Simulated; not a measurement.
Crystal: TiSi.

```xyz
2
Lattice="3.7989 0.0000 0.0000 0.0000 1.8067 2.1395 0.0000 -1.8067 2.1395" Properties=species:S:1:pos:R:3 pbc="T T T"
Ti    0.0000    0.0000    0.1919
Si    1.8995    0.0000    2.3819
```

The cell comes from a database or a generator and needn't be the stable form of this composition.

| Property | Result |
| --- | --- |
| Program | unnamed code |
| Task | relaxation of cell and atoms |
| Functional | BLYP |
| Potentials or basis | built-in PAW |
| Cutoff | 420 eV (not typed: the program's choice for these potentials) |
| k mesh | 7 × 10 × 10 |
| Occupations | fermi-dirac, width 0.05 eV |
| Spin | no spin polarisation |

At the start: volume 14.68 Å³/atom.

**Question.** Where does the relaxation end?

**Answer.** It ends after 7 steps and the volume is 15.47 Å³/atom (+5.3 %); space group Cmmm (No. 65, to 0.05 Å).

Step by step:
```csv
step,energy change (eV),largest force (eV/Å),volume (Å³)
1,0.0000,0.0286,29.37
2,-0.0241,0.0094,30.97
3,-0.0250,0.0104,30.84
4,-0.0254,0.0057,30.87
5,-0.0257,0.0012,30.96
6,-0.0257,0.0003,30.94
7,-0.0263,0.0003,30.94
```

Final structure:
```
Ti Si
1.0
     3.82112    0.00000    0.00000
     0.00000    1.82935    2.21285
     0.00000   -1.82935    2.21285
Ti Si
1 1
Direct
  0.00000 0.05054 0.05054
  0.50000 0.55096 0.55096
```

Caveat: the plane-wave basis is chosen anew once the cell has moved, so the energies of steps on either side of that aren't comparable; the PAW data sets come from PBE, with cores solved anew for the run's functional, which leaves a small shift of forces and pressure.

Run time: the BLYP cell relaxation behind this (2 atoms in its input) took 9.4 s (wall time) on 2 threads of Intel Xeon 6975P-C (Granite Rapids), with a peak memory of 0.44 GiB. The command was `dft run input.yaml --threads 2 --pin off --max-ram 5632MiB --backend cpu --events-out ev --progress --plain --runs-dir out`. The host was shared, and the program was a development build.
